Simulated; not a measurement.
# Calculated gradients around a point defect for Cu2O with fluorine replacing O

Defect: fluorine replacing O, cell charge +1, 48 atoms; a supercell of Cu2O (cuprite type, Pn-3m) built from a COD entry (the entry's cell lengths or inner coordinates differ somewhat from later room-temperature determinations), with all atoms left at the host's positions.

Space group P-43m (No. 215); a = 8.5200 Å.

```csv
site,Wyckoff,site symmetry,x,y,z
Cu1,4e,.3m,0.1250,0.1250,0.1250
Cu2,12i,..m,0.1250,0.1250,0.6250
Cu4,12i,..m,0.1250,0.6250,0.6250
Cu8,4e,.3m,0.6250,0.6250,0.6250
F,1a,-43m,0.0000,0.0000,0.0000
O34,3d,-42.m,0.0000,0.0000,0.5000
O36,3c,-42.m,0.0000,0.5000,0.5000
O40,1b,-43m,0.5000,0.5000,0.5000
O41,4e,.3m,0.2500,0.2500,0.2500
O42,4e,.3m,0.2500,0.2500,0.7500
```

One atom of each set is listed.

Computed with an electronic-structure code: DFT, PBE, plane waves and PAW, scalar-relativistic, 420 eV cutoff, Γ-centred 2×2×2 k-points, Fermi–Dirac smearing 0.01 eV, cell charge +1.

Conventions: |V_zz| ≥ |V_yy| ≥ |V_xx|, η = (V_xx − V_yy)/V_zz, C_Q = eQV_zz/h.

Moments used: Q(63Cu) = -220.0 mb; Q(17O) = -25.58 mb. A dash for C_Q marks nuclei without such a moment.

The last gradient column comes from a run on the pure host: its own cell of 6 atoms at the same lattice, PBE, 8×8×8 k-points, atoms as given. Small differences can come from the two k-meshes. Its pressure is 3 GPa.

(1) List the sites by distance from the defect with their parameters.

## Answers

(1) The run is not spin-polarised.

| site | atoms alike | distance (Å) | to the next image (Å) | V_zz (10²¹ V/m²) | η | C_Q (MHz) | V_zz (η) in the pure host |
| --- | --- | --- | --- | --- | --- | --- | --- |
| F | 1 | 0.00 | 8.52 | 0.00 | – | – | O 0.00 |
| Cu1 | 4 | 1.84 | 7.61 | -2.74 | 0.00 | 14.6 | -5.30 (0.00) |
| Cu2 | 12 | 3.53 | 5.53 | -4.98 | 0.35 | 26.5 | -5.30 (0.00) |
| O41 | 4 | 3.69 | 7.06 | 0.66 | 0.00 | -0.407 | 0.00 |
| O42 | 4 | 3.69 | 7.06 | 0.36 | 0.00 | -0.222 | 0.00 |
| O34 | 3 | 4.26 | 4.26 | 0.76 | 0.00 | -0.470 | 0.00 |
| Cu8 | 4 | 5.53 | 6.98 | -5.26 | 0.00 | 28.0 | -5.30 (0.00) |
| O40 | 1 | 7.38 | 7.38 | 0.00 | – | 0 | 0.00 |

The nearest sites are listed, then the nearest (where missing) and the farthest of each element: 8 of 10 sites, with |V_zz| up to 5.31 on the others.

Against the pure host, among the host's own atoms, the gradient tensor moves most on Cu1 at 1.84 Å, by 2.56 along its most changed direction (V_zz from -5.30 to -2.74); on O40, the farthest listed (7.38 Å), it moves by 0.00.

The impurity has 4 Cu at 1.84 Å.

The defect repeats with the cell of 48 atoms, so it feels its images. O34 and O40 lie about as near to a second image as to the first, so V_zz and η there (zeros too) aren't those beside a lone defect. A uniform background compensates the cell's charge. Semilocal functionals underestimate gradients at Cu(I) with two or three neighbours, in Cu₂O by a fifth to nearly a half. With a gap of 0.3 eV on this mesh, small gradients can still move by 0.1 × 10²¹ V/m² or more as the k-mesh gets denser. The neighbours have not yet relaxed around the defect (largest force 1.6 eV/Å), and relaxing can change the values around it severalfold.

Cost: of two timed runs behind this (inputs of 6 to 48 atoms), the shorter needed 24 s of wall time and the longer 64 s, on 1 to 4 threads of Arm Neoverse N1 or Arm Neoverse V1. Launch command of the longer: `dft run input.yaml --threads 4 --pin off --max-ram 8192MiB --backend cpu --events-out ev --progress --plain --runs-dir out`. The machines were shared, and the program was a development build.
